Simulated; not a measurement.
Crystal: HfB.

```xyz
2
Lattice="0.0000 2.3100 2.3100 2.3100 0.0000 2.3100 2.3100 2.3100 0.0000" Properties=species:S:1:pos:R:3 pbc="T T T"
Hf    2.3100    2.3100    2.3100
B     0.0000    0.0000    0.0000
```

Base run:

| Item | Value |
| --- | --- |
| Program | unnamed code |
| Functional | PBEsol |
| Potentials or basis | built-in PAW |
| Cutoff | 420 eV (not typed: the program's choice for these potentials) |
| k mesh | 10 × 10 × 10 |
| Occupations | fermi-dirac, width 0.05 eV |
| Spin | spin-orbit coupling, no magnetisation |

Its results: band gap on the k mesh none (metal or under the smearing width); pressure 22.3 GPa.

Q: The run is repeated on the same cell with these changes: spin from spin-orbit coupling, no magnetisation to no spin polarisation; potential files from those of the base run to others of the same set. What comes out?

A: Band gap on the k mesh none (metal or under the smearing width); pressure 23.2 GPa.

Caveats: the PAW data sets come from PBE, with cores solved anew for the run's functional, which leaves a small shift of forces and pressure; spin-orbit coupling is left out, which moves the levels of the heavy elements (some runs).

Wall time of the runs with 2 atoms in the input: PBEsol band structure, 2.3 s; PBEsol band structure with spin-orbit coupling, 14 s. They ran on 2 threads of Arm Neoverse V2. The times give a sense of scale, and aren't a controlled comparison. The hosts were shared, and the program was a development build.
